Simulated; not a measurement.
Runs of the program on TlBi2. It takes space group P6/mmm (No. 191, hexagonal). The conventional cell has a = 5.709 Å, b = 5.709 Å, c = 3.394 Å, α = 90.00°, β = 90.00°, γ = 120.00°. Bi (site symmetry -6m2) is surrounded by 5 Bi at 3.30 to 3.39 Å and 6 Tl at 3.71 Å. Tl (site symmetry 6/mmm) has 2 Tl at 3.39 Å and 12 Bi at 3.71 Å as nearest neighbours. The cell is a database's computed one.

```csv
task,level,spin,cell,k mesh,smearing,points for each segment of the path,gap on the mesh (eV),pressure (GPa),relaxed volume (Å³/atom)
band structure,PBEsol,"SOC, no magnetisation",as given,5 × 5 × 6,fermi-dirac 0.05 eV,14,none,-1.2,-
relaxation of cell and atoms,RPBE,off,relaxed,6 × 6 × 8,fermi-dirac 0.05 eV,-,none,0.0,33.86
single point,PBE,off,as given,6 × 6 × 8,gaussian 0.011 eV,-,none,0.8,-
band structure,BLYP,off,as given,6 × 6 × 8,fermi-dirac 0.05 eV,14,none,(a),-
relaxation of cell and atoms,revPBE,off,relaxed,6 × 6 × 8,fermi-dirac 0.05 eV,-,none,0.0,33.48
band structure,revPBE,off,as given,6 × 6 × 8,fermi-dirac 0.05 eV,14,none,1.9,-
band structure,RPBE,off,as given,6 × 6 × 8,fermi-dirac 0.05 eV,14,none,2.3,-
relaxation of cell and atoms,PBE,off,relaxed,6 × 6 × 8,fermi-dirac 0.05 eV,-,none,0.0,(b)
band structure,PBE,off,as given,6 × 6 × 8,fermi-dirac 0.05 eV,14,none,0.8,-
```

Alike in all rows: potentials or basis built-in PAW; cutoff (eV) 420.

Estimate the missing entries.

(a) 4.4; (b) 32.56.

Caveats: spin-orbit coupling is left out, which moves the levels of the heavy elements (some runs); the PAW data sets come from PBE, with cores solved anew for the run's functional, which leaves a small shift of forces and pressure (some runs); the plane-wave basis is chosen anew once the cell has moved, so the energies of steps on either side of that aren't comparable (some runs).

A k mesh can miss the band edges, and rows without SOC leave out spin-orbit coupling on Bi, Tl.

A gap of «none» marks a metal or a gap under the smearing width.

Timing: 9 timed runs behind this (inputs of 3 atoms) took 5.9 s to 2.4 min of wall time each (median 20 s), on one thread of Intel Xeon at 2.3 GHz. For example: PBE single point, 5.9 s; BLYP band structure, 15 s; PBE band structure, 15 s; revPBE cell relaxation, 22 s; RPBE cell relaxation, 25 s; PBEsol band structure with spin-orbit coupling, 2.4 min. Launch command: `dft run input.yaml --threads 1 --pin off --max-ram 3584MiB --backend cpu --events-out ev --progress --plain --runs-dir out`. Each time covers all that its run computed. The hosts were shared, so the times are rough. The program was a development build.
